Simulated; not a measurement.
**Structure relaxation of ZrS₃**

Theory: DFT r2SCAN, scalar-relativistic, plane waves, PAW. Cutoff 500 eV, Γ-centred k mesh, Gaussian smearing, no spin polarisation in the final step.

This is the end of a relaxation of cell and atoms.

```
Zr S
1.0
     5.18532    0.00000    0.00000
     0.00000    3.64987    0.00000
    -1.18882    0.00000    9.16664
Zr S
2 6
Cartesian
  0.7019 2.7374 5.9652
  3.2946 0.9125 3.2015
  4.3249 2.7374 1.6293
  -0.3284 0.9125 7.5374
  0.7016 0.9125 4.0990
  3.2949 2.7374 5.0677
  1.7381 0.9125 7.5325
  2.2584 2.7374 1.6341
```

Energies over the elements count from the elements' standard structures at the same level, with no empirical corrections.

Q: What space group does it have?

A: P2_1/m (No. 11). Conventional cell: a = 5.185 Å, b = 3.650 Å, c = 9.243 Å, β = 97.4°. Around Zr lie 8 S at 2.61–2.74 Å; S on Wyckoff site e (2 atoms of the primitive cell) has 1 S at 2.07 Å; around S on Wyckoff site e (2 atoms of the primitive cell) lie 4 Zr at 2.61–2.74 Å; around S on Wyckoff site e (2 atoms of the primitive cell) lie 1 S at 2.07 Å.

Q: How far does it lie from the elements in energy?

A: -1.422 eV/atom.

Q: Is it a metal?

A: No, the gap on the 6×8×4 mesh is 1.50 eV.

The final run used a 6×8×4 mesh on its 8-atom cell and 0.02 eV smearing. No dispersion correction is applied, so the spacing between layers, chains or molecules is poorly fixed, and with it the volume and density.

Cost: 2 runs of about 5.5 core-minutes in all, on Arm Neoverse V1 (shared hosts).